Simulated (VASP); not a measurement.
LiTaO3:

```xyz
10
Lattice="2.5770 1.4878 4.5943 -2.5770 1.4878 4.5943 0.0000 -2.9757 4.5943" Properties=species:S:1:pos:R:3 pbc="T T T"
Li    0.0000    0.0000    3.8703
Li    0.0000    0.0000   10.7618
Ta    0.0000    0.0000    0.0124
Ta    0.0000    0.0000    6.9039
O    -0.6299   -1.4430    5.5564
O     1.5647    0.1760    5.5564
O    -0.9348    1.2670    5.5564
O    -1.6422   -0.2208    7.8536
O     0.6299    1.5326    7.8536
O     1.0123   -1.3118    7.8536
```

| Item | Value |
| --- | --- |
| Program | VASP 6.6.1 |
| Task | relaxation of cell and atoms |
| Functional | LDA |
| Potentials or basis | VASP PAW LDA potentials, release 64 (Li_sv, Ta_pv, O) |
| Cutoff | 600 eV |
| k mesh | 6 × 6 × 6 |
| Occupations | gaussian, width 0.03 eV |
| Spin | no spin polarisation |

At the start: pressure -5.0 GPa; volume 10.57 Å³/atom.

Problem. Where does the relaxation end?

Solution. Over 21 steps the energy falls by 7.2 meV/atom and the volume is 10.16 Å³/atom (-3.8 %); space group R3c (No. 161, to 0.05 Å).

Step by step:
```csv
step,energy change (eV),largest force (eV/Å),pressure (GPa),volume (Å³)
1,0.0000,0.2633,-4.97,105.69
2,0.0057,0.5304,6.57,100.75
3,-0.0412,0.3057,0.32,103.26
4,-0.0573,0.1505,0.09,102.73
5,-0.0576,0.1626,0.08,102.64
6,-0.0638,0.1020,-0.42,102.59
7,-0.0677,0.0493,-1.18,102.51
8,-0.0705,0.0430,0.02,101.89
9,-0.0705,0.0478,0.12,101.85
10,-0.0705,0.0462,0.11,101.86
11,-0.0709,0.0351,0.09,101.81
12,-0.0715,0.0322,0.06,101.66
13,-0.0717,0.0299,-0.03,101.69
14,-0.0720,0.0245,-0.28,101.77
15,-0.0721,0.0228,-0.20,101.74
16,-0.0722,0.0336,0.03,101.65
17,-0.0722,0.0365,0.08,101.63
18,-0.0723,0.0307,0.07,101.63
19,-0.0724,0.0140,0.05,101.62
20,-0.0724,0.0115,0.04,101.62
21,-0.0724,0.0091,0.01,101.64
```

Final structure:
```yaml
crystal:
  lattice:
    - [2.53781, 1.46521, 4.55579]
    - [-2.53781, 1.46521, 4.55579]
    - [0.00000, -2.93042, 4.55579]
  atoms:
    - { symbol: Li, position: [0.28341, 0.28341, 0.28341] }
    - { symbol: Li, position: [0.78341, 0.78341, 0.78341] }
    - { symbol: Ta, position: [0.99912, 0.99912, 0.99912] }
    - { symbol: Ta, position: [0.49912, 0.49912, 0.49912] }
    - { symbol: O, position: [0.11244, 0.37194, 0.72418] }
    - { symbol: O, position: [0.72418, 0.11244, 0.37194] }
    - { symbol: O, position: [0.37194, 0.72418, 0.11244] }
    - { symbol: O, position: [0.22418, 0.87194, 0.61244] }
    - { symbol: O, position: [0.87194, 0.61244, 0.22418] }
    - { symbol: O, position: [0.61244, 0.22418, 0.87194] }
```

Caveat: the cutoff is under 1.25 times the usual one of these potentials, so pressure, stress and relaxed cells hold a basis-set (Pulay) error.

The LDA cell relaxation behind this (10 atoms in its input) took 7.4 min of wall time on 4 MPI ranks of Intel Xeon Platinum 8259CL (Skylake/Cascade Lake). The command was `mpirun -np 4 vasp_std > vasp.out`. The host was shared with other jobs.
